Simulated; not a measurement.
# CaCoO3: varying the input

Aim: change settings of a sound input for CaCoO3 at random, sound and unsound, see how each run ends, and step back from each failure until it runs.

Method: DFT PBE, scalar-relativistic, plane waves, PAW for the reference; the trials change it, as their inputs show.

4 further runs of the same task are left out: 2 that didn't finish, 2 set aside as unsound or not needed.

## (1) Starting point

Symmetry: Pm-3m, No. 221, cubic system. The conventional cell has a = 3.763 Å, b = 3.763 Å, c = 3.763 Å, α = 90.00°, β = 90.00°, γ = 90.00°. Ca (site symmetry m-3m) has 12 O at 2.66 Å as nearest neighbours. Around Co (site symmetry m-3m) lie 6 O at 1.88 Å. O (site symmetry 4/mmm) has 2 Co at 1.88 Å and 4 Ca at 2.66 Å as nearest neighbours.

Coordinates:

```
CELL_PARAMETERS angstrom
3.76349 0.00000 0.00000
0.00000 3.76349 0.00000
0.00000 0.00000 3.76349
ATOMIC_POSITIONS crystal
Ca 0.50000 0.50000 0.50000
Co 0.00000 0.00000 0.00000
O 0.50000 0.00000 0.00000
O 0.00000 0.50000 0.00000
O 0.00000 0.00000 0.50000
```

The structure comes from the Materials Project (structure only); it is used as listed.

## (2) The reference input

File input.yaml:

```yaml
crystal:
  lattice:
    - [3.76349, 0.0, 0.0]
    - [0.0, 3.76349, 0.0]
    - [0.0, 0.0, 3.76349]
  atoms:
    - { symbol: Ca, position: [0.5, 0.5, 0.5] }
    - { symbol: Co, position: [0.0, 0.0, 0.0], spin: 3.0 }
    - { symbol: O, position: [0.5, 0.0, 0.0] }
    - { symbol: O, position: [0.0, 0.5, 0.0] }
    - { symbol: O, position: [0.0, 0.0, 0.5] }
basis:
  ecutwfc: 420
kpoints:
  mp_grid: { grid: [4, 4, 4] }
hamiltonian:
  xc: pbe
scf:
  occupations: { method: gaussian, width: 0.1 }
  lower_state_search: "off"
output:
  forces: true
  stress: true
  eigenvalues: true
  populations: true
magnetization:
  spin_polarized: true
```

Its results, from an earlier run: -1729.2566 eV/atom at zero smearing, pressure -1.77 GPa, largest force 0.000 eV/Å, no gap on the mesh, site moments Co +1.59, O +0.14 (×3) μB, in 16 SCF cycles and 8.7 s.

Settings here are deliberately varied, not converged. Energies are extrapolated to zero smearing. Many trials also carry a cap on SCF cycles, which stays when other changes are undone.

## (3) Trial 1

File input.yaml:

```yaml
crystal:
  lattice:
    - [3.76349, 0.0, 0.0]
    - [0.0, 3.76349, 0.0]
    - [0.0, 0.0, 3.76349]
  atoms:
    - { symbol: Ca, position: [0.5, 0.5, 0.5] }
    - { symbol: Co, position: [0.0, 0.0, 0.0] }
    - { symbol: O, position: [0.5, 0.0, 0.0] }
    - { symbol: O, position: [0.0, 0.5, 0.0] }
    - { symbol: O, position: [0.0, 0.0, 0.5] }
basis:
  ecutwfc: 420
kpoints:
  mp_grid: { grid: [4, 4, 4] }
hamiltonian:
  xc: pbe
scf:
  occupations: { method: gaussian, width: 0.033 }
  eigensolver: { real_solve: false }
  max_iter: 85
output:
  forces: true
  stress: true
  eigenvalues: true
```

The run is started by

```console
$ dft run input.yaml --threads 1 --pin off --max-ram 1331MiB --backend cpu --events-out ev --progress --plain --runs-dir out
```

Standard output (excerpt; [...] marks lines left out):

```text
[...]
SCF converged after 7 iterations
Free energy (F): -8645.845062 eV
[...]
E sigma→0 (E₀):  -8645.841483 eV
Entropy (-TS):   -0.007157 eV (-1.431 meV/atom)
Fermi energy:    9.865472 eV
[...]
--- Forces (eV/Å), atoms counted from 1 ---
  atom   1  Ca     0.00000000     0.00000000    -0.00000000
  atom   2  Co    -0.00000000    -0.00000000     0.00000000
  atom   3  O      0.00000000    -0.00000000     0.00000000
  atom   4  O      0.00000000     0.00000000     0.00000000
  atom   5  O      0.00000000    -0.00000000     0.00000000
[...]
--- Stress (GPa, compression-positive) ---
       -4.679686       0.000000       0.000000
        0.000000      -4.679686       0.000000
        0.000000       0.000000      -4.679686
  P = ⅓ Tr σ = -4.6797 GPa (-46.797 kbar)
--- Band table (eV; the first three rows and the last of 10) ---
  k-point 0: bands = ["-86.0720", "-49.3077", "-49.3077", "-49.3077", "-29.0755", "-10.0427", "-10.0427", "-10.0427", "-8.7977", "-6.9914", "-6.9914", "5.3309", "5.3309", "5.3309", "7.8945", "7.8945", "7.8945", "8.4527", "8.4527", "8.4527", "9.0105", "9.0105", "9.0105", "9.1392", [...]
[...]
```

Run time: 4.4 s. Hardware: 1 thread of an x86-64 CPU, shared host; peak memory 0.32 GiB.

The run converges in 7 SCF iterations on 10 irreducible k-points: energy 88.3 meV per atom above the reference, pressure -4.68 GPa, no gap on the mesh.

## (4) Trial 2

File input.yaml:

```yaml
crystal:
  lattice:
    - [3.76349, 0.0, 0.0]
    - [0.0, 3.76349, 0.0]
    - [0.0, 0.0, 3.76349]
  atoms:
    - { symbol: Ca, position: [0.5, 0.5, 0.5] }
    - { symbol: Co, position: [0.0, 0.0, 0.0], spin: 1.75 }
    - { symbol: O, position: [0.5, 0.0, 0.0], spin: 0.15 }
    - { symbol: O, position: [0.0, 0.5, 0.0], spin: 0.15 }
    - { symbol: O, position: [0.0, 0.0, 0.5], spin: 0.15 }
total_charge: 0.5
basis:
  ecutwfc: 420
kpoints:
  mp_grid: { grid: [1, 3, 1], shift: [0, 0, 0.5] }
hamiltonian:
  xc: pbe
scf:
  occupations: { method: gaussian, width: 0.1 }
  lower_state_search: "off"
  mixing: { beta: 0.31, preconditioner: none }
  initial_density: { chi_scale: 0, normalization: atom }
  max_iter: 57
output:
  forces: true
  stress: true
  eigenvalues: true
  populations: true
magnetization:
  spin_polarized: true
```

The run is started by

```console
$ dft run input.yaml --threads 1 --pin off --max-ram 1331MiB --backend cpu --events-out ev --progress --plain --runs-dir out
```

Standard output:

```text
Warning: crystal.symmetry: narrowed to the stabiliser of the k-point mesh — unitary ops 48 → 8; excluded 40 operations that carry a point of the 1×3×1 mesh (shift [0, 0, 0.5]) off the mesh (the run samples exactly the mesh kpoints.mp_grid names, as under crystal.symmetry.detect: false, and its converged state has the mesh's symmetry, not the crystal's; ε∞, the Born charges and the force constants of a linear response (`dielectric:` by the response, `phonons.method: dfpt`) are averaged over those of the crystal's operations that the state keeps within a tolerance, where `mesh_tensors`, `unaveraged_element` or `gamma_mean_max_change_ev_ang2` stands beside them; a row that `dielectric.field_direction` solves alone is averaged likewise, with nothing beside; a Γ-centred mesh of equal divisions is mapped onto itself by every operation and keeps the whole group, as does a half-shifted one under kpoints.further_shifts: images)
Warning: RAYON_NUM_THREADS=1 ignored (pool sized by the plan → 1); use --threads N
Engine: dft, x86_64-unknown-linux-gnu
Pseudopotentials: kind: paw
Pseudopotential: Ca, paw, valence charge 10, recommended cutoff 420 eV (normal), Ca.paw
Pseudopotential: Co, paw, valence charge 17, recommended cutoff 420 eV (normal), Co.paw
Pseudopotential: O, paw, valence charge 6, recommended cutoff 420 eV (normal), O.paw
Functional definition: PBE
  parameter kappa = 0.804
  parameter beta = 0.06672455060314922
  exchange = pbe_x(kappa = kappa, mu = beta*pi^2/3)
  correlation = pbe_c(beta = beta)
Crystal: 5 atoms, lattice volume = 53.306 Å³
Basis set: ecut = 420 eV, 1021 PW (Γ), exchange–correlation on 54×54×54 points (8 copies of the dense FFT grid, shifted against one another)
Bands: 29, of which v1, the nominal top of the filled ones, is band 22 counted from 1 (21 counted from 0)
Symmetry: 8 space group operations
k-points: 2 of 3
Non-local potential: Ca, projectors of the file, l = 0: 3, l = 1: 2, l = 2: 2
Non-local potential: Co, projectors of the file, l = 0: 3, l = 1: 2, l = 2: 3, l = 3: 1
Non-local potential: O, projectors of the file, l = 0: 2, l = 1: 2, l = 2: 1
PAW form: soft (Blöchl's): semilocal exchange-correlation on the pseudo side does not see the compensation charge
PAW one-centre angular grid: Ca, 110 points (default); XC on 64 Gauss nodes
PAW one-centre angular grid: Co, 590 points (default); XC on 64 Gauss nodes
PAW one-centre angular grid: O, 110 points (default); XC on 64 Gauss nodes
Initial density: superposition of atomic densities (neutral atoms scaled as one to the charged cell's electrons: chi_scale 0, normalization atom)
Starting moments: Σ|m| = 2.2 μB on 4 of 5 sites
Initial wavefunctions: pseudopotential atomic-orbital guess
Functional: x = pbe(κ = 0.804, μ = 0.2195149727645171), c = pbe(β = 0.06672455060314922)
SCF iter   1: F=—  HF=-8654.069139 eV  |F-HF|=—  |Δ(HF+E_count)|=         —  Δρ=1.73e-1 (↑9.95e-2 ↓1.73e-1)  dr2=1.86e1  dr2_m=4.95e0  M=3.500 μB ∫|m|=3.513 μB  β_m=0.31  ethr=3.10e-3  ⟨swp⟩=6.5  Hψ=505  notcnv=0
SCF iter   2: F=—  HF=-8659.653317 eV  |F-HF|=—  |Δ(HF+E_count)|=    5.58e0  Δρ=3.93e-1 (↑1.64e-1 ↓3.93e-1)  dr2=1.32e2  dr2_m=7.28e0  M=1.248 μB ∫|m|=1.274 μB  β_m=0.31  ethr=3.10e-3  ⟨swp⟩=3.0  Hψ=286  notcnv=0  defer=4
SCF iter   3: F=—  HF=-8652.111908 eV  |F-HF|=—  |Δ(HF+E_count)|=    7.54e0  Δρ=1.60e-1 (↑6.10e-2 ↓1.60e-1)  dr2=8.45e0  dr2_m=4.98e0  M=3.500 μB ∫|m|=3.521 μB  β_m=0.31  ethr=3.10e-3  ⟨swp⟩=3.0  Hψ=276  notcnv=0  defer=4
SCF iter   4: F=—  HF=-8651.615078 eV  |F-HF|=—  |Δ(HF+E_count)|=   4.97e-1  Δρ=1.17e-1 (↑3.50e-2 ↓1.17e-1)  dr2=4.31e0  dr2_m=2.48e0  M=3.500 μB ∫|m|=3.531 μB  β_m=0.31  ethr=3.10e-3  ⟨swp⟩=2.2  Hψ=195  notcnv=0  defer=5
SCF iter   5: F=—  HF=-8651.475976 eV  |F-HF|=—  |Δ(HF+E_count)|=   1.39e-1  Δρ=7.00e-2 (↑2.62e-2 ↓7.00e-2)  dr2=2.01e0  dr2_m=9.27e-1  M=3.503 μB ∫|m|=3.544 μB  β_m=0.31  ethr=3.10e-3  ⟨swp⟩=2.2  Hψ=148  notcnv=0  defer=4
SCF iter   6: F=—  HF=-8652.637792 eV  |F-HF|=—  |Δ(HF+E_count)|=    1.16e0  Δρ=2.37e-1 (↑8.39e-2 ↓2.37e-1)  dr2=5.25e1  dr2_m=3.33e0  M=2.842 μB ∫|m|=2.880 μB  β_m=0.31  ethr=3.10e-3  ⟨swp⟩=2.2  Hψ=191  notcnv=0  defer=3
SCF iter   7: F=—  HF=-8651.241924 eV  |F-HF|=—  |Δ(HF+E_count)|=    1.40e0  Δρ=4.23e-2 (↑4.23e-2 ↓3.83e-2)  dr2=1.13e0  dr2_m=4.20e-1  M=3.548 μB ∫|m|=3.573 μB  β_m=1.00  ethr=3.10e-3  ⟨swp⟩=2.0  Hψ=185  notcnv=0  defer=5
SCF iter   8: F=—  HF=-8651.703009 eV  |F-HF|=—  |Δ(HF+E_count)|=   4.61e-1  Δρ=9.85e-2 (↑8.29e-3 ↓9.85e-2)  dr2=4.13e0  dr2_m=1.23e0  M=3.544 μB ∫|m|=3.654 μB  β_m=0.31  ethr=2.54e-3  ⟨swp⟩=2.2  Hψ=197  notcnv=0  defer=4
SCF iter   9: F=—  HF=-8651.417511 eV  |F-HF|=—  |Δ(HF+E_count)|=   2.85e-1  Δρ=6.50e-2 (↑1.11e-2 ↓6.50e-2)  dr2=1.51e0  dr2_m=6.75e-1  M=3.687 μB ∫|m|=3.776 μB  β_m=0.31  ethr=2.54e-3  ⟨swp⟩=2.0  Hψ=147  notcnv=0  defer=4
SCF iter  10: F=—  HF=-8651.382187 eV  |F-HF|=—  |Δ(HF+E_count)|=   3.53e-2  Δρ=4.76e-2 (↑2.52e-2 ↓4.76e-2)  dr2=3.49e-1  dr2_m=6.05e-1  M=4.034 μB ∫|m|=4.074 μB  β_m=0.31  ethr=2.54e-3  ⟨swp⟩=1.8  Hψ=136  notcnv=0  defer=4
[... 6 lines left out ...]
spin-set hold released at iteration 15 (site moments' squared step at or under half its running peak, from the soft ceiling on): the magnetisation degrees of freedom join the quasi-Newton model from the next iteration; the mixer history was flushed
[... 5 lines left out ...]
SCF iter  21: F=—  HF=-8651.475582 eV  |F-HF|=—  |Δ(HF+E_count)|=   4.25e-3  Δρ=3.90e-3 (↑8.30e-4 ↓3.90e-3)  dr2=7.17e-3  dr2_m=1.99e-3  M=4.167 μB ∫|m|=4.217 μB  β_m=0.19  ethr=1.38e-5  ⟨swp⟩=1.8  Hψ=152  notcnv=0  defer=4
SCF iter  22: F=—  HF=-8651.475532 eV  |F-HF|=—  |Δ(HF+E_count)|=   5.00e-5  Δρ=1.69e-3 (↑3.71e-4 ↓1.69e-3)  dr2=1.34e-3  dr2_m=3.44e-4  M=4.167 μB ∫|m|=4.216 μB  β_m=0.43  ethr=1.38e-5  ⟨swp⟩=1.5  Hψ=114  notcnv=0  defer=4
SCF iter  23: F=—  HF=-8651.475498 eV  |F-HF|=—  |Δ(HF+E_count)|=   3.36e-5  Δρ=1.03e-3 (↑3.12e-4 ↓1.03e-3)  dr2=5.62e-4  dr2_m=1.28e-4  M=4.167 μB ∫|m|=4.216 μB  β_m=0.49  ethr=3.02e-6  ⟨swp⟩=1.0  Hψ=112  notcnv=0  defer=4
SCF iter  24: F=—  HF=-8651.475501 eV  |F-HF|=—  |Δ(HF+E_count)|=   2.81e-6  Δρ=8.98e-4 (↑7.80e-5 ↓8.98e-4)  dr2=3.71e-4  dr2_m=9.49e-5  M=4.167 μB ∫|m|=4.216 μB  β_m=0.43  ethr=1.26e-6  ⟨swp⟩=1.0  Hψ=112  notcnv=0  defer=4
SCF iter  25: F=—  HF=-8651.475487 eV  |F-HF|=—  |Δ(HF+E_count)|=   1.46e-5  Δρ=3.37e-4 (↑3.01e-5 ↓3.37e-4)  dr2=4.46e-5  dr2_m=1.51e-5  M=4.167 μB ∫|m|=4.217 μB  β_m=0.62  ethr=8.34e-7  ⟨swp⟩=1.0  Hψ=112  notcnv=0  defer=4
SCF iter  26: F=—  HF=-8651.476174 eV  |F-HF|=—  |Δ(HF+E_count)|=   6.87e-4  Δρ=1.68e-4 (↑4.26e-5 ↓1.68e-4)  dr2=1.54e-5  dr2_m=3.62e-6  M=4.167 μB ∫|m|=4.217 μB  β_m=0.46  ethr=1.00e-7  ⟨swp⟩=2.0  Hψ=171  notcnv=0  defer=4
SCF iter  27: F=—  HF=-8651.476174 eV  |F-HF|=—  |Δ(HF+E_count)|=   2.18e-8  Δρ=2.59e-4 (↑2.96e-5 ↓2.59e-4)  dr2=2.79e-5  dr2_m=7.69e-6  M=4.167 μB ∫|m|=4.217 μB  β_m=0.32  ethr=3.45e-8  ⟨swp⟩=1.8  Hψ=134  notcnv=0  defer=4
SCF iter  28: F=—  HF=-8651.476173 eV  |F-HF|=—  |Δ(HF+E_count)|=   7.73e-7  Δρ=1.36e-4 (↑1.34e-5 ↓1.36e-4)  dr2=7.60e-6  dr2_m=2.30e-6  M=4.167 μB ∫|m|=4.217 μB  β_m=0.55  ethr=3.45e-8  ⟨swp⟩=1.0  Hψ=112  notcnv=0  defer=4
SCF iter  29: F=—  HF=-8651.476173 eV  |F-HF|=—  |Δ(HF+E_count)|=   2.12e-7  Δρ=1.47e-5 (↑7.49e-6 ↓1.47e-5)  dr2=1.55e-7  dr2_m=2.96e-8  M=4.167 μB ∫|m|=4.217 μB  β_m=0.59  ethr=1.71e-8  ⟨swp⟩=1.5  Hψ=114  notcnv=0  defer=4
SCF iter  30: F=-8651.476173 eV  HF=-8651.476173 eV  |F-HF|=3.10e-8  |Δ(HF+E_count)|=   1.38e-8  Δρ=7.36e-6 (↑3.77e-6 ↓7.36e-6)  dr2=4.08e-8  dr2_m=5.39e-9  M=4.167 μB ∫|m|=4.217 μB  ethr=2.25e-10  ⟨swp⟩=8.2  Hψ=430  notcnv=0
SCF 1 converged in 30 iterations: F = -8651.476173 eV  dr2 = 4.08e-8
SCF converged after 30 iterations
Magnetization: 4.1667 μB (24.3333 up, 20.1667 down)
Absolute magnetization: 4.2174 μB (∫|ρ↑−ρ↓|, with the PAW one-centre terms)
Spin contamination: 0.0235 ħ² per cell (⟨S²⟩ above its minimum at these occupations)
Per-site moments (μB) at R_I (Å): [(0.010044242624004959, 1.097740586220201), (2.6475915329557336, 0.7762198125), (0.24832861817790636, 0.7762198125), (0.2842062962423803, 0.7762198125), (0.6360918386754026, 0.7762198125)]
Free energy (F): -8651.476173 eV
Harris-Foulkes:  -8651.476173 eV  (|F-HF|=3.10e-8)
Internal energy: -8651.459698 eV  (E = F + TS)
E sigma→0 (E₀):  -8651.467935 eV
Entropy (-TS):   -0.016474 eV (-3.295 meV/atom)
Fermi energy:    9.473230 eV
--- Per-component energies (eV) ---
  E_band       = -500.540247
  E_kinetic    = 1235.030034
  E_local      = -5331.189660  (includes V_loc(G=0)·N_el)
  E_nonlocal   = 645.892353
  E_hartree    = 2115.784457
  E_xc         = -512.670556
  E_vxc        = -652.393719  (∫ρ·V_xc dr)
  E_paw        = -2830.792489  (= ΣΔE_a)
  E_vpaw       = -629.462155  (= ΣTr[D̂ρ^β])
  E_aug_tail   = 0.006959  (compensation charges beyond the density's cutoff)
  E_ewald      = -3973.520796
  E_smearing   = -0.016474  (= −TS)
  E_closure    = 0.000000  (closes the sum)
  E_deformation_potential = 9.750470  (in the stress; not in F)
  Σ components = -8651.476173   (vs F -8651.476173, Δ=0.00e0)
--- Forces (eV/Å), atoms counted from 1 ---
  atom   1  Ca     0.00000000     0.00000000     0.00000000
  atom   2  Co     0.00000000     0.00000000     0.00000000
  atom   3  O     -0.00000000     0.00000000     0.00000000
  atom   4  O      0.00000000     0.00000000     0.00000000
  atom   5  O      0.00000000     0.00000000     0.00000000
  max |Σ_I F_I| component: 1.97e-30 eV/Å
--- Stress (GPa, compression-positive) ---
       48.857494       0.000000       0.000000
        0.000000      13.456501       0.000000
        0.000000       0.000000     -42.096201
  P = ⅓ Tr σ = 6.7393 GPa (67.393 kbar)
--- Band table (eV) ---
  k-point 0 ↑: bands = ["-89.5277", "-53.0458", "-52.5371", "-52.3698", "-28.4542", "-10.0853", "-9.5070", "-9.4134", "-9.2651", "-8.0742", "-6.4434", "1.8021", "3.7619", "3.9396", "5.2316", "5.5682", "5.6655", "6.2354", "6.5590", "7.3154", "7.3272", "8.1926", "8.5852", "8.8573", "8.9440", "16.5436", "16.9243", "16.9407", "17.8974"]
  k-point 1 ↑: bands = ["-89.5277", "-53.0457", "-52.5378", "-52.3697", "-28.4470", "-9.9907", "-9.8944", "-9.4896", "-8.6861", "-7.8189", "-6.6878", "1.7862", "2.7959", "2.9034", "3.8506", "4.6349", "6.8834", "6.9760", "7.2142", "7.4786", "8.0146", "8.2825", "8.3656", "8.5030", "10.7528", "16.9109", "17.3294", "17.5340", "17.8410"]
  k-point 0 ↓: bands = ["-86.0357", "-49.5774", "-49.4230", "-48.7525", "-28.4474", "-9.9657", "-9.4948", "-9.4058", "-8.1226", "-7.6480", "-5.8976", "3.0326", "5.5261", "5.8391", "6.0327", "6.3179", "6.8391", "7.8856", "8.4203", "9.2827", "9.5058", "9.6892", "9.7276", "9.8679", "11.3027", "16.6833", "16.9819", "16.9906", "18.0326"]
  k-point 1 ↓: bands = ["-86.0357", "-49.5773", "-49.4239", "-48.7524", "-28.4403", "-9.8106", "-9.7167", "-9.4790", "-7.8013", "-7.3697", "-6.1582", "2.9355", "4.0037", "4.2834", "5.8702", "6.1012", "7.7910", "8.5359", "8.8905", "8.9336", "9.5682", "9.7232", "9.7940", "10.8727", "12.5565", "17.0483", "17.3850", "17.6939", "17.8829"]
--- Löwdin populations: 5 sites ---
  site symbol       q [e]    m [muB]
     0     Ca      8.3124     0.0048
     1     Co     15.4413     2.5731
     2      O      7.1660     0.3419
     3      O      6.7487     0.3852
     4      O      6.4693     0.8411
  spilling = 0.008140 (of n_electrons = 44.500000)
```

It took 5.8 s on 1 thread of an x86-64 CPU, shared host; peak memory 0.31 GiB.

The run converges in 30 SCF iterations on 2 irreducible k-points: pressure 6.74 GPa (with the neutralising background of the charged cell), no gap on the mesh, cell moment 4.17 μB. It warns that the mesh lowers the symmetry.

## (5) Trial 3

File input.yaml:

```yaml
crystal:
  lattice:
    - [3.76349, 0.0, 0.0]
    - [0.0, 3.76349, 0.0]
    - [0.0, 0.0, 3.76349]
  atoms:
    - { symbol: Ca, position: [0.5, 0.5, 0.5] }
    - { symbol: Co, position: [0.0, 0.0, 0.0], spin: 1.75 }
    - { symbol: O, position: [0.5, 0.0, 0.0], spin: 0.15 }
    - { symbol: O, position: [0.0, 0.5, 0.0], spin: 0.15 }
    - { symbol: O, position: [0.0, 0.0, 0.5], spin: 0.15 }
total_charge: -40
basis:
  ecutwfc: 420
kpoints:
  mp_grid: { kspacing: 1.1 }
hamiltonian:
  xc: rpbe
  hubbard: { sites: [{ species: O, l: d, u_eff: -3.0 }] }
scf:
  occupations: { method: tetrahedron_uncorrected }
  lower_state_search: "off"
  n_extra_bands: 8
  max_iter: 51
output:
  forces: true
  stress: true
  eigenvalues: true
  populations: true
magnetization:
  spin_polarized: true
```

The run is started by

```console
$ dft run input.yaml --threads 1 --pin off --max-ram 1331MiB --backend cpu --events-out ev --progress --plain --runs-dir out
```

Standard output:

```text
Error: inconsistent input (hamiltonian.hubbard.sites[].l, hamiltonian.hubbard.sites[].shell): the file of O doesn't list 3d, and it can't be added: PBE doesn't bind the shell 3d of the free atom, whose level lies at +0.76 eV. Type an atom or ion with it (hamiltonian.pseudopotentials.projection_atoms), take another file or name another shell
```

It took 0.58 s on 1 thread, shared host; peak memory 0.09 GiB.

The program refuses the input.

(Part 1 of 2 ends here.)
